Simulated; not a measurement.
**Ti under changes of volume**

One of the cells (17.676 Å³/atom); the others are scaled copies at fixed shape and fractional positions:

```
CELL_PARAMETERS angstrom
-1.64100 1.64100 1.64100
1.64100 -1.64100 1.64100
1.64100 1.64100 -1.64100
ATOMIC_POSITIONS crystal
Ti 0.00000 0.00000 0.00000
```

This isn't the form of Ti at room conditions, which is hcp.

| Quantity | Value |
| --- | --- |
| Program | unnamed code |
| Functional | r2SCAN |
| Potentials or basis | all-electron LAPW, scalar-relativistic |
| Cutoff | 227 eV (chosen from the basis error) |
| Basis error allowed | 0.001 eV/atom |
| k mesh | 11 × 11 × 11 |
| Occupations | fermi-dirac, width 0.05 eV |
| Spin | no spin polarisation |

```tsv
volume (Å³/atom)	energy over the lowest point (meV/atom)	pressure (GPa)
16.616	7.05	4.2
16.969	0.91	1.7
17.323	0.00	-0.6
17.676	3.95	-2.8
18.030	?	?
18.383	24.90	-6.5
18.737	41.20	-8.1
```

Task: What does the run at 18.030 Å³/atom give?

Result: Energy over the lowest point 12.36 meV/atom; pressure -4.7 GPa.

Worked out: A Birch-Murnaghan fit of order 3 (a polynomial in V^(-2/3)) to the other rows has its minimum at 17.21 Å³/atom with B0 = V·E''(V) = 110 GPa and B' = 3.1. It gives 12.39 meV/atom at 18.030 Å³/atom, against the run's 12.36, and -dE/dV = -4.8 GPa, against -4.7.

Energies are extrapolated to zero smearing.

Cost: 7 timed runs behind this (r2SCAN single point) took 2 to 2.3 s of wall time each (median 2.1 s), on one thread of Intel Xeon 6975P-C (Granite Rapids). Launch command: `dft run input.yaml --threads 1 --pin off --max-ram 3072MiB --backend cpu --events-out ev --progress --plain --runs-dir out`. The hosts were shared, and the program was a development build.
